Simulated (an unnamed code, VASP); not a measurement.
SiO2 in VASP and in the unnamed code

```
Si O
1.0
     4.91656    0.00000    0.00000
    -2.45828    4.25786    0.00000
     0.00000    0.00000    5.43163
Si O
3 6
Direct
  0.46275 0.00081 0.65838
  0.54026 0.53192 0.00870
  0.99486 0.46168 0.32975
  0.72974 0.14584 0.45459
  0.86388 0.58409 0.12448
  0.40572 0.25796 0.78498
  0.27477 0.41722 0.21532
  0.59150 0.86766 0.87807
  0.15500 0.74249 0.55810
```

Change from the starting cell: atoms moved at random, drawn with an rms of 0.05 Å.

Alike in both runs: task single point; functional PBE; k mesh 6 × 6 × 5; occupations fermi-dirac, width 0.05 eV; no spin polarisation.

```csv
,VASP,unnamed code
version,VASP 6.6.1,unnamed code
potentials or method,"VASP PAW PBE potentials, release 64 (Si, O)",unnamed-code PAW
plane-wave cutoff (eV),520,420
valence electrons in the cell,48,48
```

|  | VASP | unnamed code | unnamed code less VASP |
| --- | --- | --- | --- |
| gap on the k mesh at the Fermi level (eV) | 5.62 | 5.61 | -0.005 |
| least direct gap on the mesh (eV) | 5.82 | 5.81 | -0.008 |
| pressure (GPa) | 7.5 | 7.3 | -0.14 |
| largest component of the traceless stress (GPa) | 4.57 | 4.54 | -0.029 |
| rms of the force components (eV/Å) | 2.078 | 2.062 | -0.0157 |

Atom by atom the forces differ by 0.020 eV/Å (rms over components). The functional is the same, so the differences come from potentials, cutoffs and numerics.

Caveats: an odd mesh through Γ misses points on the zone boundary, where band edges often lie (VASP); odd divisions of the mesh miss points on the zone boundary, where band edges often lie, so the gap on the mesh can be too wide (unnamed code); the pressure holds a Pulay correction of +0.6 GPa for the finite cutoff (unnamed code).

How long it took:

|  | VASP | unnamed code |
| --- | --- | --- |
| wall time | not given | 14 s |
| run on | 1 core | 4 threads |
| processor | Intel Xeon Platinum 8375C (Ice Lake) | Intel Xeon Platinum 8259CL (Skylake/Cascade Lake) |
| launch command | `mpirun -np 1 vasp_std > vasp.out` | `dft run input.yaml --threads 4 --pin off --max-ram 11264MiB --backend cpu --events-out ev --progress --plain --runs-dir out` |

Each run was timed once on a host shared with other jobs, which can slow it. A run may also have computed things that aren't shown. The unnamed code was a development build.
